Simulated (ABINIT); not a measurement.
Runs of ABINIT 10.8.3 (patched build) on NiPt. It takes space group P4/mmm (No. 123, tetragonal). Conventional cell: a = 2.710 Å, b = 2.710 Å, c = 3.578 Å, α = 90.00°, β = 90.00°, γ = 90.00°. Ni (site symmetry 4/mmm) is surrounded by 8 Pt at 2.62 Å and 4 Ni at 2.71 Å. Pt (site symmetry 4/mmm) has 8 Ni at 2.62 Å and 4 Pt at 2.71 Å as nearest neighbours. The cell comes from a database or a generator and needn't be the stable form of this composition.

| task | level | potentials or basis | U | cell | k mesh | cutoff (eV) | smearing | double counting (usepawu) | occupation projector (dmatpuopt) | perturbed atom | perturbed element | parameter computed | other keys | mesh quality | gap on the mesh (eV) | pressure (GPa) | moment (μB) |
| --- | --- | --- | --- | --- | --- | --- | --- | --- | --- | --- | --- | --- | --- | --- | --- | --- | --- |
| Hubbard U by linear response | LDA+U | JTH PAW LDA v2.0 | Ni d U = 2 eV | as given | 5 × 5 × 4 | 1116 | gaussian 0.1 eV | 1 | 2 | 1 | Ni | U | several, not listed | coarse | none | (a) | 1.39 |
| single point | PBEsol | PseudoDojo NC SR PBEsol v0.4.1 standard | - | cell relaxed | 8 × 8 × 6 | 1333 | fermi-dirac 0.05 eV | - | - | - | - | - | - | not flagged | none | 0.0 | 1.13 |
| optical spectrum | PBEsol | PseudoDojo NC SR PBEsol v0.4.1 standard | - | cell relaxed at zero pressure by an earlier run | 14 × 14 × 12, shifted | 1333 | gaussian 0.1 eV | - | - | - | - | - | - | not flagged | - | -0.3 | 1.06 |
| relaxation of cell and atoms | PBEsol | PseudoDojo NC SR PBEsol v0.4.1 standard | - | relaxed | 8 × 8 × 6 | 1333 | fermi-dirac 0.05 eV | - | - | - | - | - | - | not flagged | none | 0.0 | 1.13 |

Alike in all rows: spin collinear, ferromagnetic start.

Estimate the missing entries.

(a) -8.9.

Caveats: some runs use coarse meshes; small starting moments can end in a higher magnetic state in this program (some runs); the shifted atom has its images in every cell, so this scalar value isn't converged in cell size and belongs to these projectors alone (some runs); the U is typed as a test and isn't derived for this compound (some runs); the intraband (Drude) term is left out (some runs); spectra need much finer meshes, so this one isn't converged (some runs); independent-particle spectra lack excitons (some runs).

A k mesh can miss the band edges, and the runs leave out spin-orbit coupling on Pt.

A gap of «none» marks a metal or a gap under the smearing width.

The runs don't all hold the same shells in valence.

Cost: 4 timed runs behind this (inputs of 2 atoms) took 99 s to 17 min of wall time each, on 1 to 4 threads or MPI ranks of Arm Neoverse V1 or Arm Neoverse V2. Of these: PBEsol single point, 99 s on 4 MPI ranks; PBEsol cell relaxation, 12 min on 4 MPI ranks. Each time covers all that its run computed. The hosts were shared with other jobs, which can slow a run.
